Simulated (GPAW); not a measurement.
# LiO (Pm-3m) in GPAW: single point with PBE

Aim: the single point of LiO with PBE.

Everything below comes from runs of GPAW 26.7.0. Logs are shortened: lines on timing, memory, paths and dates and some standing lists are left out, and cuts for length are marked. The log counts tension as positive stress, the text compression.

## 1. The structure

It takes space group Pm-3m (No. 221, cubic). Conventional cell: a = 2.538 Å, b = 2.538 Å, c = 2.538 Å, α = 90.00°, β = 90.00°, γ = 90.00°. Around O (site symmetry m-3m) lie 8 Li at 2.20 Å. Around Li (site symmetry m-3m) lie 8 O at 2.20 Å.

The cell comes from a database or a generator and needn't be the stable form of this composition.

## 2. Single point, PBE

Contents of run.py:

```python
from ase.dft.bandgap import bandgap
from ase.io import read, write
from ase.units import GPa
from gpaw import GPAW, PW

atoms = read('POSCAR')

calc = GPAW(mode=PW(550),
            xc='PBE',
            kpts={'size': (8, 8, 8), 'gamma': True},
            occupations={'name': 'fermi-dirac', 'width': 0.05},
            nbands=11,
            maxiter=120,
            txt='gpaw.txt')
atoms.calc = calc
energy = atoms.get_potential_energy()
forces = atoms.get_forces()
stress = atoms.get_stress()
calc.write('gs.gpw')
write('result.traj', atoms)
print(f'Energy: {energy:.6f} eV')
print('Forces (eV/A):')
print(forces.round(4))
print('Stress (GPa):', (stress / GPa).round(3))
print('Fermi level:', round(calc.get_fermi_level(), 4), 'eV')
print(f'Gap: {bandgap(calc)[0]:.4f} eV, direct: {bandgap(calc, direct=True)[0]:.4f} eV')
```

Contents of POSCAR:

```
LiO
1.0
    2.5381210000      0.0000000000      0.0000000000
    0.0000000000      2.5381210000      0.0000000000
    0.0000000000      0.0000000000      2.5381210000
O Li
1 1
Direct
    0.0000000000      0.0000000000      0.0000000000
    0.5000000000      0.5000000000      0.5000000000
```

Potentials or basis: GPAW PAW data sets (gpaw-data 1.2.1), pw.

Started as:

```console
> OMP_NUM_THREADS=1 python run.py
```

gpaw.txt:

```text
__  _  _
 | _ |_)|_||  |
 |__||  | ||/\| - 26.7.0

Input parameters:
  mode=PW(ecut=550.0),
  kpts=MonkhorstPack(size=(8, 8, 8), gamma=True),
  maxiter=120,
  nbands=11,
  occupations=Occupations(name='fermi-dirac', width=0.05),
  xc=XC(name='PBE')

Diagonalizing LCAO Hamiltonian
Converting LCAO to pw mode
   .-----.
  /|     |
 * |     |
 | .-Li--.
 |/     /
 O-----*

Atoms  # Å, Bohr magnetons
|   | symbol |        x |        y |        z |    initial magnetic moments |
|---|--------|----------|----------|----------|-----------------------------|
| 0 |      O | 0.000000 | 0.000000 | 0.000000 | ( 0.0000,  0.0000,  0.0000) |
| 1 |     Li | 1.269060 | 1.269060 | 1.269060 | ( 0.0000,  0.0000,  0.0000) |

Unit cell  # Å
| periodic |        x |        y |        z |  lengths |    angles |
|----------|----------|----------|----------|----------|-----------|
|      yes | 2.538121 | 0.000000 | 0.000000 | 2.538121 | 90.000000 |
|      yes | 0.000000 | 2.538121 | 0.000000 | 2.538121 | 90.000000 |
|      yes | 0.000000 | 0.000000 | 2.538121 | 2.538121 | 90.000000 |

Number of symmetries: 48
Symmetry operations  # r_c * U_cc + t_c -> r_c
|    | kind |            matrix            |
|----|------|------------------------------|
|  0 |  E   |  1, 0, 0,  0, 1, 0,  0, 0, 1 |
|  1 |  σ   |  1, 0, 0,  0, 1, 0,  0, 0,-1 |
|  2 |  σ   |  1, 0, 0,  0, 0, 1,  0, 1, 0 |
|  3 |  C4  |  1, 0, 0,  0, 0, 1,  0,-1, 0 |
|  4 |  C4  |  1, 0, 0,  0, 0,-1,  0, 1, 0 |
|  5 |  σ   |  1, 0, 0,  0, 0,-1,  0,-1, 0 |
|  6 |  σ   |  1, 0, 0,  0,-1, 0,  0, 0, 1 |
|  7 |  C2  |  1, 0, 0,  0,-1, 0,  0, 0,-1 |
|  8 |  σ   |  0, 1, 0,  1, 0, 0,  0, 0, 1 |
|  9 |  C2  |  0, 1, 0,  1, 0, 0,  0, 0,-1 |
| 10 |  C3  |  0, 1, 0,  0, 0, 1,  1, 0, 0 |
| 11 |  S6  |  0, 1, 0,  0, 0, 1, -1, 0, 0 |
| 12 |  S6  |  0, 1, 0,  0, 0,-1,  1, 0, 0 |
| 13 |  C3  |  0, 1, 0,  0, 0,-1, -1, 0, 0 |
| 14 |  C4  |  0, 1, 0, -1, 0, 0,  0, 0, 1 |
| 15 |  S4  |  0, 1, 0, -1, 0, 0,  0, 0,-1 |
| 16 |  C3  |  0, 0, 1,  1, 0, 0,  0, 1, 0 |
| 17 |  S6  |  0, 0, 1,  1, 0, 0,  0,-1, 0 |
| 18 |  σ   |  0, 0, 1,  0, 1, 0,  1, 0, 0 |
| 19 |  C4  |  0, 0, 1,  0, 1, 0, -1, 0, 0 |
| 20 |  C2  |  0, 0, 1,  0,-1, 0,  1, 0, 0 |
| 21 |  S4  |  0, 0, 1,  0,-1, 0, -1, 0, 0 |
| 22 |  S6  |  0, 0, 1, -1, 0, 0,  0, 1, 0 |
| 23 |  C3  |  0, 0, 1, -1, 0, 0,  0,-1, 0 |
| 24 |  S6  |  0, 0,-1,  1, 0, 0,  0, 1, 0 |
| 25 |  C3  |  0, 0,-1,  1, 0, 0,  0,-1, 0 |
| 26 |  C4  |  0, 0,-1,  0, 1, 0,  1, 0, 0 |
| 27 |  σ   |  0, 0,-1,  0, 1, 0, -1, 0, 0 |
| 28 |  S4  |  0, 0,-1,  0,-1, 0,  1, 0, 0 |
| 29 |  C2  |  0, 0,-1,  0,-1, 0, -1, 0, 0 |
| 30 |  C3  |  0, 0,-1, -1, 0, 0,  0, 1, 0 |
| 31 |  S6  |  0, 0,-1, -1, 0, 0,  0,-1, 0 |
| 32 |  C4  |  0,-1, 0,  1, 0, 0,  0, 0, 1 |
| 33 |  S4  |  0,-1, 0,  1, 0, 0,  0, 0,-1 |
| 34 |  S6  |  0,-1, 0,  0, 0, 1,  1, 0, 0 |
| 35 |  C3  |  0,-1, 0,  0, 0, 1, -1, 0, 0 |
| 36 |  C3  |  0,-1, 0,  0, 0,-1,  1, 0, 0 |
| 37 |  S6  |  0,-1, 0,  0, 0,-1, -1, 0, 0 |
| 38 |  σ   |  0,-1, 0, -1, 0, 0,  0, 0, 1 |
| 39 |  C2  |  0,-1, 0, -1, 0, 0,  0, 0,-1 |
| 40 |  σ   | -1, 0, 0,  0, 1, 0,  0, 0, 1 |
| 41 |  C2  | -1, 0, 0,  0, 1, 0,  0, 0,-1 |
| 42 |  C2  | -1, 0, 0,  0, 0, 1,  0, 1, 0 |
| 43 |  S4  | -1, 0, 0,  0, 0, 1,  0,-1, 0 |
| 44 |  S4  | -1, 0, 0,  0, 0,-1,  0, 1, 0 |
| 45 |  C2  | -1, 0, 0,  0, 0,-1,  0,-1, 0 |
| 46 |  C2  | -1, 0, 0,  0,-1, 0,  0, 0, 1 |
| 47 |  i   | -1, 0, 0,  0,-1, 0,  0, 0,-1 |

BZ-sampling:
  Number of BZ points: 512
  Number of IBZ points: 35

  Monkhorst-Pack size: [8, 8, 8]
  Monkhorst-Pack shift: [0.0625, 0.0625, 0.0625]

K-points  # in reciprocal-cell coordinates
|     |                                coordinates |     weight |
|-----|--------------------------------------------|------------|
|   0 | (  0.00000000,   0.00000000,   0.00000000) | 0.00195312 |
|   1 | (  0.12500000,   0.00000000,   0.00000000) | 0.01171875 |
|   2 | (  0.12500000,   0.12500000,   0.00000000) | 0.02343750 |
|   3 | (  0.12500000,   0.12500000,   0.12500000) | 0.01562500 |
|   4 | (  0.25000000,   0.00000000,   0.00000000) | 0.01171875 |
|   5 | (  0.25000000,   0.12500000,   0.00000000) | 0.04687500 |
|   6 | (  0.25000000,   0.12500000,   0.12500000) | 0.04687500 |
|   7 | (  0.25000000,   0.25000000,   0.00000000) | 0.02343750 |
|   8 | (  0.25000000,   0.25000000,   0.12500000) | 0.04687500 |
|   9 | (  0.25000000,   0.25000000,   0.25000000) | 0.01562500 |
| ... |                                            |            |
|  34 | (  0.50000000,   0.50000000,   0.50000000) | 0.00195312 |

Plane wave coefficients: 500
Cutoff: 550.0 eV

Spin-components: 1 (collinear spins)
Bands:           11
Projectors:      8
Spin-degeneracy: 2
Datatype:        complex128

Parallelization:
  kpt:    1
  domain: 1
  band:   1

Density:
  Valence electrons: 7.0
  Components: 1
  Grid points: [14 14 14]
  Charge: 0.0  # |e|

Potential:
  Grid points: [14 14 14]

species:
  O:
    name:    Oxygen
    Z:       8.0
    valence: 6
    core:    2
    charge:  0.0  # [|e|]
    compensation charges:
      type: gauss
      rc: 0.21  # [Å]
      lmax: 2
    cutoffs:
      filter: 1.17  # [Å]
      core: 0.83  # [Å]
    projectors
    | kind |    occ | energy [eV] | rcut [Å] |
    |------|--------|-------------|----------|
    |   2s |  2.000 |     -23.961 |    0.688 |
    |   2p |  4.000 |      -9.029 |    0.598 |
    |    s |        |       3.251 |    0.688 |
    |    p |        |      18.182 |    0.598 |
    |    d |        |       0.000 |    0.619 |

    Using partial waves for O as LCAO basis

  Li:
    name:    Lithium
    Z:       3.0
    valence: 1
    core:    2
    charge:  0.0  # [|e|]
    compensation charges:
      type: gauss
      rc: 0.33  # [Å]
      lmax: 2
    cutoffs:
      filter: 1.91  # [Å]
      core: 2.55  # [Å]
    projectors
    | kind |    occ | energy [eV] | rcut [Å] |
    |------|--------|-------------|----------|
    |   2s |  1.000 |      -2.874 |    1.058 |
    |   2p |  0.000 |      -1.090 |    1.058 |
    |    s |        |      24.337 |    1.058 |

    Using partial waves for Li as LCAO basis

Reference energy: -2243.640121  # eV

eigensolver:
  PPCG
  Converge bands: occupied
  niter=2

density mixing:
  MSR1-Mixer
  Pratt-step length: 0.05
  Maximum mixing coefficient: 0.75
  Old densities: 10
  SVD Regularization: 0.005
  Good broyden scale: 1.0
  Trust region scale: 1.0
  Backstep threshold: 4.0
  History deletion threshold: 6.0
  Fourier metric: weight=20.0, sigma=0.015

occupation numbers:
  Fermi-Dirac:
    width: 0.0500  # eV

poisson solver:
  ecut: 4400.0  # eV

xc functional:
  name: PBE with 2 nearest neighbor stencil

convergence criteria:
- Maximum [total energy] change in last 3 cyles: 0.0005 eV / valence electron
- Maximum integral of absolute [dens]ity change: 0.0001 electrons / valence electron
- Maximum integral of absolute [eigenst]ate change: 4e-08 eV^2 / valence electron
maximum number of iterations: 120

SCF iterations
|iter     | |      energy | eigst |  dens |
|---------|-|-------------|-------|-------|
|iter:   1| |   -8.834325 | -0.30 |       |
|iter:   2| |   -8.822948 | -3.21 | -1.27 |
|iter:   3| |   -8.782109 | -2.75 | -1.31 |
|iter:   4| |   -8.783756 | -4.13 | -1.74 |
|iter:   5| |   -8.784315c| -4.31 | -2.16 |
|iter:   6| |   -8.784316c| -7.18 | -3.29 |
|iter:   7| |   -8.784317c| -7.51c| -3.66 |
|iter:   8| |   -8.784317c| -8.50c| -5.05c|

Converged in 8 steps
Energy contributions relative to reference atoms: (reference = -2243.640121)

Energy contributions:
  Kinetic:           7.502391
  Coulomb:          -7.693874
  Zero:              0.102794
  External:          0.000000
  Xc:               -8.687839
  Entropy:          -0.015579
  Spinorbit:         0.000000
  ----------------------------
  Free energy:      -8.792106
  Extrapolated:     -8.784317

dipole moment: (-7.167131, -7.167131, -7.167131)  # |e|*Ang

Fermi level: 1.946
Eigenvalues  # (at kpt = [0.000, 0.000, 0.000])
| band index |      eig [eV] | occ [0-2] |
|------------|---------------|-----------|
|          0 |       -15.640 |     2.000 |
|          1 |         1.796 |     1.907 |
|          2 |         1.796 |     1.907 |
|          3 |         1.796 |     1.907 |
|          4 |        10.642 |     0.000 |
|          5 |        19.260 |     0.000 |
|          6 |        19.260 |     0.000 |
|          7 |        22.836 |     0.000 |
|          8 |        22.836 |     0.000 |
|          9 |        22.836 |     0.000 |
|         10 |        39.144 |     0.000 |

No gap
No difference between direct/indirect transitions

Forces  # eV/Ang
|       x |        y |       z |
|---------|----------|---------|
| 0.00000 |  0.00000 | 0.00000 |  # O    0
| 0.00000 | -0.00000 | 0.00000 |  # Li   1

Stress tensor  # eV/Ang^3
|         x |         y |        z |
|-----------|-----------|----------|
|  0.087594 | -0.000000 | 0.000000 |
| -0.000000 |  0.087594 | 0.000000 |
|  0.000000 |  0.000000 | 0.087594 |

# Writing to gs.gpw (mode='')
```

Wall time 4.5 s (1 thread of Arm Neoverse V1, shared host); peak memory 0.12 GiB.

These settings aren't checked as converged: the numbers below hold their error.

What came out:

- Free energy: -8.7921 eV
- Pressure: -14.0 GPa
- Band gap on the k mesh: none (metal or under the smearing width)

Caveat: the cutoff is short for stress and forces, so pressures can be off by a GPa or more; an odd number of electrons without spin polarisation forces a metal; a magnetic or distorted state may lie lower.
